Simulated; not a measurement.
Computed with DFT PBE, scalar-relativistic, plane waves, PAW. Settings: cutoff 420 eV, Γ-centred meshes no coarser than 0.19 Å⁻¹ for metals and 0.3 Å⁻¹ for insulators (2π included), Gaussian smearing.

Temperature and zero-point effects are left out. Only the structures computed here compete, so a lower one can exist. The k mesh leaves about 4 meV/atom of noise in metals. No run is spin-polarised.

22 distinct structures were compared, and only named types are asked about.

(1) Which is lower for Cs, the samarium (9R) or the omega structure, and by how much?

(2) Which is lower for Cs, the dhcp or the beta-tungsten (A15) structure, and by how much?

(3) Which is lower for Cs, the omega or the dhcp structure, and by how much?

Results:

(1) The samarium (9R) structure, by 10 meV/atom. It takes 117.0 Å³/atom against 117.9.

(2) The dhcp structure, by 9 meV/atom. It takes 116.5 Å³/atom against 118.2.

(3) The dhcp structure, by 11 meV/atom. It takes 116.5 Å³/atom against 117.9.

Timing: 47 of the runs behind this (PBE cell relaxation) needed 2.1 s to 68 min of wall time each (median 54 s), on 1 to 8 threads of various AMD EPYC, Arm Neoverse and Intel Xeon processors (where recorded). Some hosts were shared, so the times are rough. The program was a development build.
